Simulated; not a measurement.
SrNi2As2:

```
CELL_PARAMETERS angstrom
-2.03663 2.03663 5.49560
2.03663 -2.03663 5.49560
2.03663 2.03663 -5.49560
ATOMIC_POSITIONS crystal
Sr 0.00000 0.00000 0.00000
As 0.35473 0.35473 0.00000
As 0.64527 0.64527 0.00000
Ni 0.25000 0.75000 0.50000
Ni 0.75000 0.25000 0.50000
```

The cell is a database's computed one.

Base run:

| Item | Value |
| --- | --- |
| Program | unnamed code |
| Functional | PBE |
| Potentials or basis | built-in PAW |
| Cutoff | 420 eV (not typed: the program's choice for these potentials) |
| k mesh | 8 × 8 × 8 |
| Occupations | fermi-dirac, width 0.05 eV |
| Spin | collinear spin, ferromagnetic start |
| Starting moments | [0.0, 0.0, 0.0, 2.0, 2.0] μB |
| Fixed moment | 4 μB |

Its results: pressure 7.5 GPa; site moments Sr +0.17; As +0.29; Ni +1.08 μB; largest force 1.249 eV/Å.

Question: The run is repeated on the same cell with these changes: fixed moment from 4 μB to 1 μB; moments at the start from [0.0, 0.0, 0.0, 2.0, 2.0] to [0.0, 0.0, 0.0, 0.5, 0.5]. What comes out?

Answer: Pressure 2.7 GPa; site moments Sr +0.05; As +0.05; Ni +0.30 μB; largest force 0.480 eV/Å.

Caveats: the total moment is fixed, so each spin has its own Fermi level; the thresholds are loose for stress; forces of over 1 eV/Å show positions far from the minimum, so gaps and moduli don't describe the material at rest (some runs).

Timing: of two timed runs behind this (PBE single point; inputs of 5 atoms), the shorter took 31 s of wall time and the longer 55 s, on 2 threads of Arm Neoverse N1. Launch command: `dft run input.yaml --threads 2 --pin off --max-ram 5632MiB --backend cpu --events-out ev --progress --plain --runs-dir out`. The hosts were shared, so the times are rough. The program was a development build.
